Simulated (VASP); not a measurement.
# RbCl: relaxation of the cell

RbCl, Fm-3m (no. 225), 2 atoms in the cell. RevPBE; PAW potentials Rb_sv_GW, Cl_GW (PBE set).

What the run is for: choice of potentials; Relaxation passes: 2.

## Input

INCAR.step1:
```
GGA = RE ; ISMEAR = 0
SIGMA = 0.03 ; LWAVE = False
LCHARG = False ; NSW = 60
PREC = Accurate ; LASPH = True
LREAL = False ; ALGO = Normal
EDIFF = 1E-7 ; NELM = 120
GGA_COMPAT = False ; IBRION = 2
ISIF = 3 ; EDIFFG = -0.005
NELMIN = 4 ; ENCUT = 500
EFERMI = MIDGAP
```

INCAR.step3, as INCAR.step1 but for:
```
- NSW = 60
- IBRION = 2
- ISIF = 3
- EDIFFG = -0.005
- NELMIN = 4
+ ISIF = 2
```

KPOINTS:
```
k-points
0
Gamma
  6 6 6
```

POSCAR.step1:
```
RbCl
1.0
    0.0000000000      3.2740000000      3.2740000000
    3.2740000000      0.0000000000      3.2740000000
    3.2740000000      3.2740000000      0.0000000000
Rb Cl
1 1
Direct
    0.0000000000      0.0000000000      0.0000000000
    0.5000000000      0.5000000000      0.5000000000
```

Commands (each step's output is kept before the next begins):
```
cat potpaw_PBE.64/Rb_sv_GW/POTCAR potpaw_PBE.64/Cl_GW/POTCAR > POTCAR
cp INCAR.step1 INCAR
cp POSCAR.step1 POSCAR
mpirun -np 1 vasp_std > vasp.out
cp CONTCAR POSCAR
mpirun -np 1 vasp_std > vasp.out
cp CONTCAR POSCAR
cp INCAR.step3 INCAR
mpirun -np 1 vasp_std > vasp.out
```

## Result

- Volume (A^3): 81.037
- Pressure left (GPa): 0.01
- Ionic steps: 6
- SCF steps in all: 101

Ionic steps (each pass sets up its plane waves anew for its first cell):

| Pass | Step | Energy (eV) | Volume (A^3/atom) | Pressure (GPa) | SCF steps |
|---|---|---|---|---|---|
| 1 | 1 | -8.50801 | 35.0943 | 2.31 | 16 |
| 1 | 2 | -8.56041 | 37.7299 | 0.96 | 11 |
| 1 | 3 | -8.56789 | 42.8007 | -0.54 | 13 |
| 1 | 4 | -8.57596 | 40.7682 | -0.07 | 15 |
| 1 | 5 | -8.57606 | 40.5186 | 0.00 | 14 |
| 2 | 6 | -8.57958 | 40.5186 | 0.01 | 16 |

The volume after each pass is 40.5186, 40.5186 A^3/atom.

VASP 6.6.1 took 174 s on 1 core (Intel Xeon Platinum 8488C (Sapphire Rapids)), a shared host.
